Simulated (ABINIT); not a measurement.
# TaCo2 (Fd-3m) in ABINIT: single point with PBE

Aim: the single point of TaCo2 with PBE.

All numbers are computed with ABINIT 10.8.3 (patched build); they aren't measurements. Logs are shortened: lines on timing, memory, paths and dates and some standing lists are left out, and cuts for length are marked. The log counts tension as positive stress, the text compression.

## 1. Starting point

It takes space group Fd-3m (No. 227, cubic). Conventional cell: a = 6.710 Å, b = 6.710 Å, c = 6.710 Å, α = 90.00°, β = 90.00°, γ = 90.00°. Around Ta (site symmetry -43m) lie 12 Co at 2.78 Å and 4 Ta at 2.91 Å. Co (site symmetry -3m) is surrounded by 6 Co at 2.37 Å.

## 2. Single point, PBE, collinear spin, ferromagnetic start

run.abi reads:

```
# Pseudopotentials
pp_dirpath "./"
pseudos "Ta.GGA_PBE-JTH.xml, Co.GGA_PBE-JTH.xml"

# Structure
acell 3*1.0
rprim
     0.0000000000     6.3400311481     6.3400311481
     6.3400311481     0.0000000000     6.3400311481
     6.3400311481     6.3400311481     0.0000000000
ntypat 2
znucl 73 27
natom 6
typat 1 1 2 2 2 2
xcart
     9.5100467222     9.5100467222     9.5100467222
     6.3400311481     6.3400311481     6.3400311481
     4.7550233611     1.5850077870     4.7550233611
     4.7550233611     4.7550233611     1.5850077870
     1.5850077870     4.7550233611     4.7550233611
     1.5850077870     1.5850077870     1.5850077870

# Plane-wave basis
ecut 26.0
pawecutdg 48.0
pawxcdev 0

# k points
kptopt 1
ngkpt 7 7 7
nshiftk 1
shiftk 0.0 0.0 0.0

# Exchange and correlation
ixc 11

# Bands and occupations
nband 59
occopt 3
tsmear 0.00183747

# Spin
nsppol 2
spinat
     0.0000000000     0.0000000000     0.0000000000
     0.0000000000     0.0000000000     0.0000000000
     0.0000000000     0.0000000000     5.0000000000
     0.0000000000     0.0000000000     5.0000000000
     0.0000000000     0.0000000000     5.0000000000
     0.0000000000     0.0000000000     5.0000000000

# SCF cycle
nstep 100
tolvrs 1.0e-9

# Output
iomode 3
prtwf 0
prteig 0
prtebands 0
enunit 2
prtden 1
prtvha 1
prtvclmb 1
prtpot 1
```

Potentials or basis: JTH PAW PBE v2.0.

Launch:

```sh
> mpirun --bind-to none -np 4 abinit run.abi > log 2>&1
```

run.abo:

```text
.Version 10.8.3 of ABINIT
 Symmetries : space group Fd -3 m (#227); Bravais cF (face-center cubic)
================================================================================
 Values of the parameters that define the memory need of the present run
     intxc =       0    ionmov =       0      iscf =      17    lmnmax =      18
     lnmax =       6     mgfft =      45  mpssoang =       3    mqgrid =    3001
     natom =       6  nloc_mem =       2    nspden =       2   nspinor =       1
    nsppol =       2      nsym =      48    n1xccc =       1    ntypat =       2
    occopt =       3   xclevel =       2
       mpw =        3246          nfft =       91125          nkpt =          20
Pmy_natom=         2
 PAW method is used; the additional fine FFT grid is defined by:
   mgfftf=        60    nfftf =    216000
================================================================================
================================================================================

--------------------------------------------------------------------------------
------------- Echo of variables that govern the present computation ------------
--------------------------------------------------------------------------------
 -outvars: echo values of preprocessed input variables --------
            acell      1.0000000000E+00  1.0000000000E+00  1.0000000000E+00 Bohr
              amu      1.80947900E+02  5.89332000E+01
             ecut      2.60000000E+01 Hartree
           enunit           2
              ixc          11
         kptrlatt        7    0    0      0    7    0      0    0    7
          kptrlen      6.27631062E+01
            natom           6
            nband          59
            ngfft          45      45      45
          ngfftdg          60      60      60
             nkpt          20
           nspden           2
           nsppol           2
            nstep         100
             nsym          48
           ntypat           2
           occopt           3
        pawecutdg      4.80000000E+01 Hartree
         pawxcdev           0
        prtebands           0
           prteig           0
           prtpot           1
         prtvclmb           1
           prtvha           1
            prtwf           0
            rprim      0.0000000000E+00  6.3400311481E+00  6.3400311481E+00
                       6.3400311481E+00  0.0000000000E+00  6.3400311481E+00
                       6.3400311481E+00  6.3400311481E+00  0.0000000000E+00
          spgroup         227
           spinat      0.0000000000E+00  0.0000000000E+00  0.0000000000E+00
                       0.0000000000E+00  0.0000000000E+00  0.0000000000E+00
                       0.0000000000E+00  0.0000000000E+00  5.0000000000E+00
                       0.0000000000E+00  0.0000000000E+00  5.0000000000E+00
                       0.0000000000E+00  0.0000000000E+00  5.0000000000E+00
                       0.0000000000E+00  0.0000000000E+00  5.0000000000E+00
           tolvrs      1.00000000E-09
           tsmear      1.83747000E-03 Hartree
            typat      1  1  2  2  2  2
           useylm           1
           xangst      5.0324999966E+00  5.0324999966E+00  5.0324999966E+00
                       3.3549999977E+00  3.3549999977E+00  3.3549999977E+00
                       2.5162499983E+00  8.3874999943E-01  2.5162499983E+00
                       2.5162499983E+00  2.5162499983E+00  8.3874999943E-01
                       8.3874999943E-01  2.5162499983E+00  2.5162499983E+00
                       8.3874999943E-01  8.3874999943E-01  8.3874999943E-01
            xcart      9.5100467221E+00  9.5100467221E+00  9.5100467221E+00
                       6.3400311481E+00  6.3400311481E+00  6.3400311481E+00
                       4.7550233611E+00  1.5850077870E+00  4.7550233611E+00
                       4.7550233611E+00  4.7550233611E+00  1.5850077870E+00
                       1.5850077870E+00  4.7550233611E+00  4.7550233611E+00
                       1.5850077870E+00  1.5850077870E+00  1.5850077870E+00
             xred      7.5000000000E-01  7.5000000000E-01  7.5000000000E-01
                       5.0000000000E-01  5.0000000000E-01  5.0000000000E-01
                       1.2500000000E-01  6.2500000000E-01  1.2500000000E-01
                       1.2500000000E-01  1.2500000000E-01  6.2500000000E-01
                       6.2500000000E-01  1.2500000000E-01  1.2500000000E-01
                       1.2500000000E-01  1.2500000000E-01  1.2500000000E-01
            znucl       73.00000   27.00000

================================================================================

 chkinp: Checking input parameters for consistency.

[... 208 lines left out ...]
   1.00000    1.00000    1.00000    1.00000    1.00000    1.00000    1.00000    1.00000
   1.00000    1.00000    1.00000    1.00000    1.00000    1.00000    1.00000    0.00003
   0.00003    0.00003    0.00000    0.00000    0.00000    0.00000    0.00000    0.00000
   0.00000    0.00000    0.00000
 prteigrs : prtvol=0 or 1, do not print more k-points.

 Eigenvalues (hartree) for nkpt=  20  k points, SPIN DOWN:
 kpt#   1, nband= 59, wtk=  0.00292, kpt=  0.0000  0.0000  0.0000 (reduced coord)
  -3.15236   -3.14987   -3.14987   -3.14987   -2.16704   -2.16402   -1.81429   -1.80544
  -1.80544   -1.80544   -1.80252   -1.80252   -1.79683   -1.79683   -1.79683   -1.79641
  -1.79641   -1.79641   -0.94021   -0.94021   -0.94021   -0.92698   -0.92698   -0.92698
   0.00105    0.16006    0.17828    0.17828    0.17828    0.22232    0.22232    0.22232
   0.23279    0.23279    0.24390    0.24390    0.28886    0.28886    0.28886    0.30280
   0.30280    0.30280    0.31248    0.31248    0.31636    0.31636    0.31636    0.36535
   0.36535    0.36535    0.36977    0.37384    0.37384    0.37384    0.48604    0.48604
   0.59418    0.64903    0.64904
      occupation numbers for kpt#   1
   1.00000    1.00000    1.00000    1.00000    1.00000    1.00000    1.00000    1.00000
   1.00000    1.00000    1.00000    1.00000    1.00000    1.00000    1.00000    1.00000
   1.00000    1.00000    1.00000    1.00000    1.00000    1.00000    1.00000    1.00000
   1.00000    1.00000    1.00000    1.00000    1.00000    1.00000    1.00000    1.00000
   1.00000    1.00000    1.00000    1.00000    1.00000    1.00000    1.00000    1.00000
   1.00000    1.00000    0.99999    0.99999    0.99991    0.99991    0.99991    0.00000
   0.00000    0.00000    0.00000    0.00000    0.00000    0.00000    0.00000    0.00000
   0.00000    0.00000    0.00000
 prteigrs : prtvol=0 or 1, do not print more k-points.

 Fermi (or HOMO) energy (eV) =   9.07625   Average Vxc (eV)= -12.98669
 Eigenvalues (   eV  ) for nkpt=  20  k points, SPIN UP:
 kpt#   1, nband= 59, wtk=  0.00292, kpt=  0.0000  0.0000  0.0000 (reduced coord)
 -86.21529  -86.14835  -86.14835  -86.14835  -58.95200  -58.87007  -49.81651  -49.55426
 -49.55426  -49.55426  -49.45779  -49.45779  -49.31947  -49.31947  -49.31947  -49.30540
 -49.30540  -49.30540  -25.56212  -25.56212  -25.56212  -25.20224  -25.20224  -25.20224
   0.01635    4.05973    4.69291    4.69291    4.69291    5.77332    5.77332    5.77332
   6.07473    6.07473    6.64904    6.64904    7.87243    7.87243    7.87243    7.88527
   7.88527    7.88527    8.12656    8.12656    8.20904    8.20904    8.20904    9.60004
   9.60004    9.60004    9.95864    9.95864    9.95864   10.03753   13.19813   13.19813
  16.01993   17.66068   17.67057
 prteigrs : prtvol=0 or 1, do not print more k-points.

 Eigenvalues (   eV  ) for nkpt=  20  k points, SPIN DOWN:
 kpt#   1, nband= 59, wtk=  0.00292, kpt=  0.0000  0.0000  0.0000 (reduced coord)
 -85.78008  -85.71230  -85.71230  -85.71230  -58.96808  -58.88610  -49.36934  -49.12851
 -49.12851  -49.12851  -49.04905  -49.04905  -48.89431  -48.89431  -48.89431  -48.88270
 -48.88270  -48.88270  -25.58439  -25.58439  -25.58439  -25.22441  -25.22441  -25.22441
   0.02871    4.35534    4.85137    4.85137    4.85137    6.04969    6.04969    6.04969
   6.33450    6.33450    6.63674    6.63674    7.86027    7.86027    7.86027    8.23969
   8.23969    8.23969    8.50298    8.50298    8.60869    8.60869    8.60869    9.94164
   9.94164    9.94164   10.06195   10.17271   10.17271   10.17271   13.22595   13.22595
  16.16841   17.66098   17.66122
 prteigrs : prtvol=0 or 1, do not print more k-points.

--- !EnergyTerms
iteration_state     : {dtset: 1, }
comment             : Components of total free energy in Hartree
kinetic             :  5.91543895101702E+01
hartree             :  1.77340226847642E+02
xc                  : -2.90656334485342E+01
Ewald energy        : -4.76716865761699E+02
psp_core            :  3.95226979690842E+01
local_psp           : -5.43463684123909E+02
PAW spherical_terms :  6.96054140792199E+01
internal            : -7.03623454928027E+02
'-kT*entropy'       : -2.56666835738076E-03
total_energy        : -7.03626021596384E+02
total_energy_eV     : -1.91466394463822E+04
...

--- !EnergyTermsDC
iteration_state     : {dtset: 1, }
comment             : '"Double-counting" decomposition of free energy'
band_energy         : -7.75118980481646E+01
Ewald energy        : -4.76716865761699E+02
psp_core            :  3.95226979690842E+01
xc_dc               : -1.81771639707428E+02
PAW spherical_terms : -7.14575304035107E+00
internal            : -7.03623458588558E+02
'-kT*entropy'       : -2.56666835738076E-03
total_energy_dc     : -7.03626025256915E+02
total_energy_dc_eV  : -1.91466395459903E+04
...

--- !EnergyTermsWithPAWCore
iteration_state     : {dtset: 1, }
comment             : 'Components of total free energy, including PAW core contributions'
Total energy        : -3.67836821940001E+04
Total energy DC     : -3.67836821976606E+04
Total energy (eV)   : -1.00093498373035E+06
Total energy DC (eV): -1.00093498382996E+06
...

 Cartesian components of stress tensor (hartree/bohr^3)
  sigma(1 1)= -6.54836202E-05  sigma(3 2)=  0.00000000E+00
  sigma(2 2)= -6.54836202E-05  sigma(3 1)=  0.00000000E+00
  sigma(3 3)= -6.54836202E-05  sigma(2 1)=  0.00000000E+00

-Cartesian components of stress tensor (GPa)         [Pressure=  1.9266E+00 GPa]
- sigma(1 1)= -1.92659462E+00  sigma(3 2)=  0.00000000E+00
- sigma(2 2)= -1.92659462E+00  sigma(3 1)=  0.00000000E+00
- sigma(3 3)= -1.92659462E+00  sigma(2 1)=  0.00000000E+00

== END DATASET(S) ==============================================================
================================================================================

 -outvars: echo values of variables after computation  --------
            acell      1.0000000000E+00  1.0000000000E+00  1.0000000000E+00 Bohr
           etotal     -7.0362602526E+02
            fcart      3.7230844387E-29 -1.7834307189E-30 -2.6585560251E-29
                      -1.5857325849E-29  8.8342033284E-30  5.2673418906E-30
                      -5.4055923340E-30 -1.6175301869E-30  5.1014413587E-30
                      -5.5714928660E-30 -2.1152317829E-30  5.5991429546E-30
                      -5.0737912700E-30 -1.9493312509E-30  5.1014413587E-30
                      -5.3226420680E-30 -1.3686793889E-30  5.5161926886E-30
            rprim      0.0000000000E+00  6.3400311481E+00  6.3400311481E+00
                       6.3400311481E+00  0.0000000000E+00  6.3400311481E+00
                       6.3400311481E+00  6.3400311481E+00  0.0000000000E+00
           strten     -6.5483620195E-05 -6.5483620195E-05 -6.5483620195E-05
                       0.0000000000E+00  0.0000000000E+00  0.0000000000E+00
           xangst      5.0324999966E+00  5.0324999966E+00  5.0324999966E+00
                       3.3549999977E+00  3.3549999977E+00  3.3549999977E+00
                       2.5162499983E+00  8.3874999943E-01  2.5162499983E+00
                       2.5162499983E+00  2.5162499983E+00  8.3874999943E-01
                       8.3874999943E-01  2.5162499983E+00  2.5162499983E+00
                       8.3874999943E-01  8.3874999943E-01  8.3874999943E-01
             xred      7.5000000000E-01  7.5000000000E-01  7.5000000000E-01
                       5.0000000000E-01  5.0000000000E-01  5.0000000000E-01
                       1.2500000000E-01  6.2500000000E-01  1.2500000000E-01
                       1.2500000000E-01  1.2500000000E-01  6.2500000000E-01
                       6.2500000000E-01  1.2500000000E-01  1.2500000000E-01
                       1.2500000000E-01  1.2500000000E-01  1.2500000000E-01
 Calculation completed.
```

Run time: 3.2 min. Hardware: 4 MPI ranks of Arm Neoverse V2, shared host; peak memory 1.1 GiB.

What came out:

- Free energy: -19146.6395 eV
- Pressure: 1.9 GPa
- Band gap on the k mesh: none (metal or under the smearing width)
- Net moment: 1.36 μB per cell
- Site moments: Ta -0.03; Co +0.37 μB
- Valence electrons inside the program's atomic spheres: Ta 10.53; Co 15.66

Caveat: the moment fell far below its start of 5 μB, so a state of higher moment may lie lower in energy.

## 3. The reference run

An earlier run on the cell as given: functional PBE; potentials or basis JTH PAW PBE v2.0; cutoff 707 eV; k mesh 7 × 7 × 7; occupations fermi-dirac, width 0.05 eV; collinear spin, ferromagnetic start; starting moments [0.0, 0.0, 2.0, 2.0, 2.0, 2.0] μB.

* Pressure: 1.9 GPa
* Band gap on the k mesh: none (metal or under the smearing width)
* Net moment: 1.36 μB per cell
* Site moments: Ta -0.03; Co +0.37 μB
* Valence electrons inside the program's atomic spheres: Ta 10.53; Co 15.66
